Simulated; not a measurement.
# YS: a hydrostatic pressure series

The task here is to estimate one member of a computed series from the others.

Computed with an electronic-structure code (DFT r2SCAN, scalar-relativistic, plane waves, PAW, unless a step's input says otherwise).

1 further run of the same task is left out (set aside as unsound or not needed).

**Starting point**

The structure is cubic, space group Fm-3m (No. 225). The conventional cell has a = 5.526 Å, b = 5.526 Å, c = 5.526 Å, α = 90.00°, β = 90.00°, γ = 90.00°. Around Y (site symmetry m-3m) lie 6 S at 2.76 Å. S (site symmetry m-3m) has 6 Y at 2.76 Å in its first shell of neighbours.

Structure file:

```cif
data_structure
_symmetry_space_group_name_H-M 'P 1'
_symmetry_Int_Tables_number 1
_cell_length_a 3.9076
_cell_length_b 3.9076
_cell_length_c 3.9076
_cell_angle_alpha 60.000
_cell_angle_beta 60.000
_cell_angle_gamma 60.000
_cell_volume 42.19
loop_
_atom_site_label
_atom_site_type_symbol
_atom_site_fract_x
_atom_site_fract_y
_atom_site_fract_z
_atom_site_occupancy
Y1 Y 0.50000 0.50000 0.50000 1
S1 S 0.00000 0.00000 0.00000 1
```

It is the result of an earlier relaxation at this level (volume 21.10 Å³/atom; gap on the mesh: none (metal)).

The first run:

Contents of input.yaml:

```yaml
crystal:
  lattice:
    - [0.0, 2.7721224401, 2.7721224401]
    - [2.7721224401, 0.0, 2.7721224401]
    - [2.7721224401, 2.7721224401, 0.0]
  atoms:
    - { symbol: "Y", position: [0.5, 0.5, 0.5] }
    - { symbol: S, position: [0.0, 0.0, 0.0] }
basis:
  ecutwfc: 500
kpoints:
  mp_grid: { grid: [14, 14, 14] }
hamiltonian:
  xc: r2scan
scf:
  occupations: { method: gaussian, width: 0.1 }
output:
  forces: true
  stress: true
  eigenvalues: true
relax:
  adjacent_minimum: "off"
  f_tol: 0.008
  max_steps: 50
  cell: { stress_tol: 0.08, p_target: -1.0 }
```

Started as:

```sh
$ dft run input.yaml --threads 1 --pin off --max-ram 2560MiB --backend cpu --events-out ev --progress --plain --runs-dir out
```

Steps of the session up to this table: Target pressure -1 GPa; Relaxing at 1 GPa; 4 GPa; 12 GPa; Target pressure 25 GPa; Target pressure 50 GPa; Target pressure 90 GPa.

One of the session's tables, all rows but one given; the rest of the session is left out.

It belongs to the step «Volume, cell and gap against pressure». Lengths are those of the vectors of the cell that was run:

```
P (GPa)  V (Å³/atom)  a (Å)  b (Å)  c (Å)  ΔH (eV/atom)
     -1        21.30  3.920  3.920  3.920        -0.132
      0        21.10  3.908  3.908  3.908         0.000
      1        20.89  3.895  3.895  3.895         0.131
      4        20.31  3.859  3.859  3.859         0.517
     12        19.13  3.782  3.782  3.782         1.500
     25        17.74  3.688  3.688  3.688         2.993
     50            ?      ?      ?      ?             ?
     90        14.22  3.426  3.426  3.426         9.364
```

Estimate the missing values for P (GPa) = 50.

Worked estimate for «V (Å³/atom)». A straight line through the neighbours (25, 17.74) and (90, 14.22) gives 17.74 + (14.22 − 17.74) × (50 − 25) / (90 − 25) = 16.39; a parabola fitted to 3 rows on both sides gives 15.71.

As computed: V (Å³/atom): 15.97; a (Å): 3.562; b (Å): 3.562; c (Å): 3.562; ΔH (eV/atom): 5.612. In «V (Å³/atom)» the line misses by +0.42 and the parabola by -0.26.

ΔH is E + PV over the energy at zero pressure; a, b and c are the vectors of the computed cell. 

Limits of these values: Other structures may take over in this range; these runs cannot find them. The final runs have no spin polarisation, so a magnetic state may lie lower.

Run times: 8 timed runs behind this (inputs of 2 atoms) needed 12 to 38 s of wall time each (median 21 s), on one thread of Arm Neoverse V1 or Arm Neoverse V2. Among them: r2SCAN cell relaxation, 38 s. The hosts were shared with other jobs. The program was a development build.
